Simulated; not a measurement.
Runs of the program on LaP. Symmetry: Fm-3m, No. 225, cubic system. Conventional cell: a = 6.025 Å, b = 6.025 Å, c = 6.025 Å, α = 90.00°, β = 90.00°, γ = 90.00°. La (site symmetry m-3m) has 6 P at 3.01 Å as nearest neighbours. Around P (site symmetry m-3m) lie 6 La at 3.01 Å.

| task | level | cell | k mesh | cutoff (eV) | points for each segment of the path | mesh quality | gap on the mesh (eV) | pressure (GPa) | relaxed volume (Å³/atom) |
| --- | --- | --- | --- | --- | --- | --- | --- | --- | --- |
| band structure | r2SCANh | as given | 4 × 4 × 4 | 500 | 4 | coarse | 0.34 | (a) | - |
| band structure | PBEsol | as given | 8 × 8 × 8 | 420 | 14 | not flagged | none | -1.7 | - |
| relaxation of cell and atoms | HSEsol | relaxed | 4 × 4 × 4 | 420 | - | coarse | none | 0.0 | 27.08 |
| band structure | LDA | as given | 8 × 8 × 8 | 420 | 14 | not flagged | none | -3.2 | - |
| relaxation of cell and atoms | LDA | relaxed | 8 × 8 × 8 | 420 | - | not flagged | - | 0.0 | (b) |

Alike in all rows: potentials or basis built-in PAW; no spin polarisation; smearing fermi-dirac 0.05 eV.

Fill in the values left out.

(a) 2.3; (b) 26.17.

Caveats: some runs use coarse meshes; the PAW data sets come from PBE, with cores solved anew for the run's functional, which leaves a small shift of forces and pressure; spin-orbit coupling is left out, which moves the levels of the heavy elements (some runs); the magnetic or orbital state may not be the lowest (some runs); the plane-wave basis is chosen anew once the cell has moved, so the energies of steps on either side of that aren't comparable (some runs); the thresholds are loose for stress (some runs).

A k mesh can miss the band edges, and the runs leave out spin-orbit coupling on La.

A gap of «none» marks a metal or a gap under the smearing width.

Runs at the PBE level aren't shown here.

Wall-clock times with 2 atoms in the input: PBEsol band structure, 0.76 s; LDA band structure, 0.86 s; LDA cell relaxation, 1.2 s; HSEsol cell relaxation, 23 s; r2SCANh band structure, 73 s. They ran on 2 threads of AMD EPYC 9R45 (Zen 5) or Intel Xeon 6975P-C (Granite Rapids). Launch command: `dft run input.yaml --threads 2 --pin off --max-ram 5632MiB --backend cpu --events-out ev --progress --plain --runs-dir out`. This isn't a like-for-like benchmark. The hosts were shared, and the program was a development build.
